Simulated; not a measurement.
A plane-wave run on CrAgSe2

Input file of the program:

```yaml
crystal:
  lattice:
    - [1.868927, 3.237074, 0.0]
    - [-1.868927, 3.237074, 0.0]
    - [-1.868927, 1.079021, 7.179394]
  atoms:
    - { symbol: Ag, position: [0.1529, 0.6942, 0.4587] }
    - { symbol: Cr, position: [0.0, 0.0, 0.0] }
    - { symbol: Se, position: [0.2694, 0.4612, 0.8082] }
    - { symbol: Se, position: [0.7335, 0.533, 0.2005] }
  symmetry: { tolerance: 0.0003 }
kpoints:
  mp_grid: { grid: [10, 10, 10], shift: [0, 0, 0] }
  band_path:
    path:
      - [0.0, 0.0, 0.0]
      - [0.0, 0.0, 0.5]
      - [0.31827433, -0.31827433, 0.18172567]
      - [0.31827433, -0.36345134, -0.18172567]
      - [0.5, 0.0, 0.0]
      - [0.0, 0.0, 0.0]
      - [0.34086284, -0.34086284, -0.34086284]
      - [0.31827433, -0.34086284, 0.0]
      - [0.0, -0.5, 0.0]
      - [0.0, 0.0, 0.0]
    npoints: 6
magnetization:
  spin_polarized: false
scf:
  occupations: { method: fermi_dirac }
  lower_state_search: "off"
  max_iter: 200
hamiltonian:
  pseudopotentials: { kind: paw }
  xc: pbesol
basis:
  ecutwfc: 420
  fft_grid_basis: typed
output:
  forces: true
  stress: true
  eigenvalues: true
  bader: true
  populations: true
  elf: true
  write_potential: true
  volumetric_format: npy
  dos:
    e_range: [-12, 8]
    de: 0.05
    projected: { site_lists: { Ag: [Ag], Cr: [Cr], Se: [Se] } }
checkpoint:
  read: saved_state
```

The saved state is an earlier solution for the same cell, perhaps on another mesh. 

Excerpt of what it printed:

```
Warning: crystal.lattice misses the space group found at crystal.symmetry.tolerance 3.0e-4 in a digit that the deck types, which is why this is a warning: making the lattice exact moves one of its numbers by a whole unit of that number's last typed decimal, or more. The operation that it misses by the most changes a squared length by the fraction 1.61e-6.
Pseudopotentials: kind: paw
Pseudopotential: Ag, paw, valence charge 19, recommended cutoff 420 eV (normal), Ag.paw
Pseudopotential: Cr, paw, valence charge 14, recommended cutoff 420 eV (normal), Cr.paw
Pseudopotential: Se, paw, valence charge 16, recommended cutoff 420 eV (normal), Se.paw
Functional definition: PBEsol
  exchange = pbesol_x
  correlation = pbesol_c
Crystal: 4 atoms, lattice volume = 86.869 Å³
Basis set: ecut = 420 eV, 1709 PW (Γ), exchange–correlation on 50×50×108 points (8 copies of the dense FFT grid, shifted against one another)
Bands: 39, of which v1, the nominal top of the filled ones, is band 33 counted from 1 (32 counted from 0)
Symmetry: 6 space group operations
Space group: R3m (ITA 160), of the structure as read, at distance tolerance 1.3e-3 Å
k-points: 116 of 1000 (time reversal used)
Initial density: read from a saved state, or passed on in memory by an earlier SCF of this step, an earlier step, the calling program or the single point that the run made first
Functional: x = pbesol(κ = 0.804, μ = 0.1235), c = pbesol(β = 0.046)
Free energy (F): -21719.7226 eV
Harris-Foulkes:  -21719.7226 eV  (|F-HF|=1.00e-8)
Internal energy: -21719.4915 eV  (E = F + TS)
E sigma→0 (E₀):  -21719.6070 eV
Entropy (-TS):   -0.2311 eV (-57.781 meV/atom)
Fermi energy:    10.2734 eV
--- Forces (eV/Å), atoms counted from 1 ---
  atom   1  Ag     0.0000     0.0000    -0.4455
  atom   2  Cr     0.0000     0.0000     0.1250
  atom   3  Se     0.0000     0.0000     0.7967
  atom   4  Se     0.0000     0.0000    -0.4762
--- Stress (GPa, compression-positive) ---
      -10.2470       0.0000       0.0000
        0.0000     -10.2470       0.0000
        0.0000       0.0000      -8.4561
  P = ⅓ Tr σ = -9.6500 GPa (-96.500 kbar)
--- Bader charges: 4 sites ---
  site symbol  charge [e]  shift [e]
     0     Ag      0.2684     0.0013
     1     Cr      1.0170     0.0009
     2     Se     -0.6071     0.0018
     3     Se     -0.6782     0.0003
```

Origin: a database entry at a rescaled volume. Caveats: no spin polarisation, so a magnetic state may lie lower.

The run behind this (4 atoms in its input) needed 69 s (wall time) on one thread (processor not recorded). The program was a development build.
